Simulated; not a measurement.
Runs of the program on ScCuO2. The structure is trigonal, space group R-3m (No. 166). Conventional cell: a = 3.216 Å, b = 3.216 Å, c = 17.089 Å, α = 90.00°, β = 90.00°, γ = 120.00°. Cu (site symmetry -3m) is surrounded by 2 O at 1.80 Å. Sc (site symmetry -3m) has 6 O at 2.13 Å as nearest neighbours. O (site symmetry 3m) is surrounded by 1 Cu at 1.80 Å.

| task | level | cell | gap on the mesh (eV) | pressure (GPa) | relaxed volume (Å³/atom) | largest force (eV/Å) |
| --- | --- | --- | --- | --- | --- | --- |
| single point | PBE | as given | 2.20 | 2.8 | - | 0.91 |
| single point | PBE | strained by +1 % | 2.20 | (a) | - | 1.04 |
| relaxation of cell and atoms | LDA | relaxed | 2.30 | 0.0 | 12.13 | - |
| relaxation of cell and atoms | PBE | relaxed | 2.34 | 0.0 | (b) | - |
| single point | PBE | strained by +2 % | 2.19 | -1.8 | - | 1.16 |

Alike in all rows: potentials or basis built-in PAW; no spin polarisation; k mesh 7 × 7 × 7; cutoff (eV) 420; smearing fermi-dirac 0.05 eV.

**Question.** Fill in the values left out.

**Answer.** (a) 0.4; (b) 13.02.

Caveats: odd divisions of the mesh miss points on the zone boundary, where band edges often lie, so the gap on the mesh can be too wide; forces of over 1 eV/Å show positions far from the minimum, so gaps and moduli don't describe the material at rest (some runs); the plane-wave basis is chosen anew once the cell has moved, so the energies of steps on either side of that aren't comparable (some runs); the PAW data sets come from PBE, with cores solved anew for the run's functional, which leaves a small shift of forces and pressure (some runs).

A k mesh can miss the band edges.

Wall-clock times with 4 atoms in the input: PBE single point (3 runs), 1.4 to 1.9 s each; LDA cell relaxation, 11 s; PBE cell relaxation, 13 s. They ran on 2 threads of Arm Neoverse V2. Launch command: `dft run input.yaml --threads 2 --pin off --max-ram 5632MiB --backend cpu --events-out ev --progress --plain --runs-dir out`. The times give a sense of scale, and aren't a controlled comparison. The hosts were shared with other jobs. The program was a development build.
